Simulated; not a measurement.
Geometry optimisation: input, command and trajectory.

```yaml
crystal:
  lattice:
    - [-1.536314986, 1.9398952199, 4.7254513447]
    - [1.536314986, -1.9398952199, 4.7254513447]
    - [1.536314986, 1.9398952199, -4.7254513447]
  atoms:
    - { symbol: Li, position: [0.3012377646, 0.3012377646, 0.0] }
    - { symbol: Li, position: [0.6987622354, 0.6987622354, 0.0] }
    - { symbol: Pd, position: [0.0, 0.0, 0.0] }
    - { symbol: O, position: [0.1492639442, 0.6492639442, 0.5] }
    - { symbol: O, position: [0.8507360558, 0.3507360558, 0.5] }
basis:
  ecutwfc: 420
kpoints:
  mp_grid: { grid: [12, 12, 12] }
hamiltonian:
  xc: pbe
scf:
  occupations: { method: gaussian, width: 0.02 }
output:
  forces: true
  stress: true
  eigenvalues: true
  write_density: true
  write_potential: true
  elf: true
  volumetric_format: npy
relax:
  adjacent_minimum: "off"
  f_tol: 0.01
  max_steps: 30
  cell: { stress_tol: 0.1, fix: [volume] }
```

```bash
dft run input.yaml --threads 1 --pin off --max-ram 2560MiB --backend cpu --events-out ev --progress --plain --runs-dir out
```

All numbers below come from an electronic-structure code, DFT PBE, scalar-relativistic, plane waves, PAW.

The volume is held at 1.06 times that of the relaxed cell.

Of 5 frames 4 are shown, positions in Å and forces in eV/Å; the SCF threshold varies from step to step. Steps run on the plane waves of an earlier cell, with a Pulay correction in the pressure. The basis is chosen afresh for the last frame, the zero of the energies, and at times for earlier ones too; energy and pressure step there, also at an unchanged geometry.

```xyz
5
Lattice="-1.5363 1.9399 4.7255 1.5363 -1.9399 4.7255 1.5363 1.9399 -4.7255" Properties=species:S:1:pos:R:3:forces:R:3 pbc="T T T" step=1 free_energy_over_end_meV_per_atom=0.73 pressure_GPa=-5.21
Li    0.0000    0.0000    2.8470    0.0000    0.0000   -0.0202
Li    0.0000    0.0000    6.6039    0.0000    0.0000    0.0202
Pd    0.0000    0.0000    0.0000    0.0000    0.0000    0.0000
O     1.5363    0.0000    1.4107    0.0000    0.0000   -0.1810
O     0.0000    1.9399    3.3148    0.0000    0.0000    0.1810
5
Lattice="-1.5320 1.9427 4.7321 1.5320 -1.9427 4.7321 1.5320 1.9427 -4.7321" Properties=species:S:1:pos:R:3:forces:R:3 pbc="T T T" step=2 free_energy_over_end_meV_per_atom=0.19 pressure_GPa=-4.83
Li    0.0000    0.0000    2.8487    0.0000    0.0000   -0.0113
Li    0.0000    0.0000    6.6156    0.0000    0.0000    0.0113
Pd    0.0000    0.0000    0.0000    0.0000    0.0000    0.0000
O     1.5320    0.0000    1.4058    0.0000    0.0000   -0.0618
O     0.0000    1.9427    3.3263    0.0000    0.0000    0.0618
5
Lattice="-1.5299 1.9476 4.7265 1.5299 -1.9476 4.7265 1.5299 1.9476 -4.7265" Properties=species:S:1:pos:R:3:forces:R:3 pbc="T T T" step=3 free_energy_over_end_meV_per_atom=0.06 pressure_GPa=-4.57
Li    0.0000    0.0000    2.8451    0.0000    0.0000   -0.0083
Li    0.0000    0.0000    6.6079    0.0000    0.0000    0.0083
Pd    0.0000    0.0000    0.0000    0.0000    0.0000    0.0000
O     1.5299    0.0000    1.4016    0.0000    0.0000    0.0100
O     0.0000    1.9476    3.3249    0.0000    0.0000   -0.0100
5
Lattice="-1.5292 1.9504 4.7217 1.5292 -1.9504 4.7217 1.5292 1.9504 -4.7217" Properties=species:S:1:pos:R:3:forces:R:3 pbc="T T T" step=5 free_energy_over_end_meV_per_atom=0.00 pressure_GPa=-4.54
Li    0.0000    0.0000    2.8409    0.0000    0.0000   -0.0055
Li    0.0000    0.0000    6.6025    0.0000    0.0000    0.0055
Pd    0.0000    0.0000    0.0000    0.0000    0.0000    0.0000
O     1.5292    0.0000    1.4019    0.0000    0.0000    0.0053
O     0.0000    1.9504    3.3198    0.0000    0.0000   -0.0053
```

Run time: the PBE fixed-volume relaxation behind this (5 atoms in its input) took 97 s on one thread (processor not recorded). The program was a development build.
